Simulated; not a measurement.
Is this structure of K$_{2}$MgH$_{4}$ stable?

Atoms and cell were relaxed at zero pressure (2.3 % in volume from the start). The relaxed cell:

```
Mg K H
1.0
     0.00000    4.04409    0.00000
     4.04409    0.00000    0.00000
     2.02205    2.02205   -6.80856
Mg K H
1 2 4
Cartesian
  0.0000 0.0000 0.0000
  2.0220 2.0220 -1.9570
  4.0441 4.0441 -4.8516
  2.0220 2.0220 -4.7983
  4.0441 4.0441 -2.0103
  0.0000 2.0220 0.0000
  2.0220 0.0000 0.0000
```

Space group I4/mmm (No. 139); conventional cell a = 4.044 Å, b = 4.044 Å, c = 13.617 Å, α = 90.00°, β = 90.00°, γ = 90.00°.

All energies were calculated with an electronic-structure code (PBE; 420 eV; 6×6×6 Γ-centred mesh; fermi-dirac occupations of width 0.100 eV). Spin: none; no U, no spin-orbit coupling.

Q: What is its formation energy?

A: -0.256 eV an atom at 0 K against the elements' lowest computed crystals and the free molecules of gases, with no empirical correction.

Q: Does it lie on the convex hull?

A: Among the phases that we computed and relaxed alike, the lowest mixture with other formulas is 29 % KH + 71 % KMgH₃ (shares of atoms). The cell lies 13 meV an atom below it, too near to call.

The start was: a database entry at a slightly scaled volume.

Caveats: differences under 20 meV an atom lie within the error of meshes and cutoff; the relaxation keeps the start's symmetry, so a distorted cell may lie lower; zero-point energy is left out, some tens of meV an atom in hydrides, and rivals outside our set may lie lower.

Cost: the run behind this (7 atoms in its input) took 28 s of wall time on 2 threads of Arm Neoverse V2. The command was `dft run input.yaml --threads 2 --pin off --max-ram 3584MiB --backend cpu --events-out ev --progress --plain --runs-dir out`. The host was shared with other jobs. The program was a development build.
